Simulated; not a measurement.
The system is TiPd2.

```
CELL_PARAMETERS angstrom
-1.63740 1.63740 4.38823
1.63740 -1.63740 4.38823
1.63740 1.63740 -4.38823
ATOMIC_POSITIONS crystal
Pd 0.34314 0.34314 0.00000
Pd 0.65687 0.65687 0.00000
Ti 0.00000 0.00000 0.00000
```

The cell comes from a database or a generator and needn't be the stable form of this composition.

- Program: an electronic-structure code
- Task: relaxation of cell and atoms
- Functional: r2SCAN
- Potentials or basis: built-in PAW
- Cutoff: 500 eV (not typed: the program's choice for these potentials)
- k mesh: 11 × 11 × 11
- Occupations: fermi-dirac, width 0.05 eV
- Spin: no spin polarisation

At the start: volume 15.69 Å³/atom.

Question: How do energy, volume and symmetry change on relaxing?

Answer: It ends after 4 steps and the volume is 15.23 Å³/atom (-2.9 %); space group I4/mmm (No. 139, to 0.05 Å).

The path:
```csv
step,energy change (eV),largest force (eV/Å),volume (Å³)
1,0.0000,0.0643,47.06
2,-0.0232,0.0102,45.78
3,-0.0234,0.0018,45.69
4,-0.0216,0.0021,45.69
```

Final structure:
```yaml
crystal:
  lattice:
    - [-1.62330, 1.62330, 4.33449]
    - [1.62330, -1.62330, 4.33449]
    - [1.62330, 1.62330, -4.33449]
  atoms:
    - { symbol: Pd, position: [0.34278, 0.34278, 0.00000] }
    - { symbol: Pd, position: [0.65722, 0.65722, 0.00000] }
    - { symbol: Ti, position: [0.00000, 0.00000, 0.00000] }
```

Caveat: the plane-wave basis is chosen anew once the cell has moved, so the energies of steps on either side of that aren't comparable; the PAW data sets come from PBE, with cores solved anew for the run's functional, which leaves a small shift of forces and pressure.

The r2SCAN cell relaxation behind this (3 atoms in its input) took 59 s on 2 threads of Arm Neoverse V1, with a peak memory of 0.57 GiB. Command: `dft run input.yaml --threads 2 --pin off --max-ram 5632MiB --backend cpu --events-out ev --progress --plain --runs-dir out`. The host was shared with other jobs. The program was a development build.
